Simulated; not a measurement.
Take a crystal in which Mo has been replaced by Zr on all its sites, with the cell rescaled by a rough guess (in some cases also distorted within its space group) and nothing relaxed:

```
Zr Pt
1.0
     2.82533    0.00000    0.00000
     0.00000    4.72816    0.00000
     0.00000    0.00000    5.13676
Zr Pt
1 3
Direct
  0.00000 0.00000 0.15596
  0.50000 0.50000 0.35133
  0.50000 0.00000 0.66440
  0.00000 0.50000 0.82831
```

The calculation used DFT PBEsol, scalar-relativistic, plane waves, PAW.

Plane waves to 420 eV, a k mesh through Γ of 14×10×8 on the computed 4-atom cell and Gaussian smearing (0.10 eV); no spin polarisation.

(1) Will this cell want to expand or contract, and how hard?

(2) Is it a metal on this mesh?

(3) What is its energy against the elements in their standard states?

Spin-orbit coupling is left out, which matters for the bands of heavy elements.

## Answers

(1) The pressure is -12.0 GPa (positive in compression), so the cell would contract.

(2) Yes, a band crosses the Fermi level.

(3) -0.619 eV/atom at this unrelaxed geometry, with the elements in the same functional.

Time and hardware: 3 timed runs behind this needed 1.2 to 21 s of wall time each, on 1 to 4 threads (processor not recorded). Among them: PBEsol single point, 21 s on one thread. Launch command of the longest: `dft run input.yaml --threads 1 --pin off --max-ram 1331MiB --backend cpu --events-out ev --progress --plain --runs-dir out`. The program was a development build.
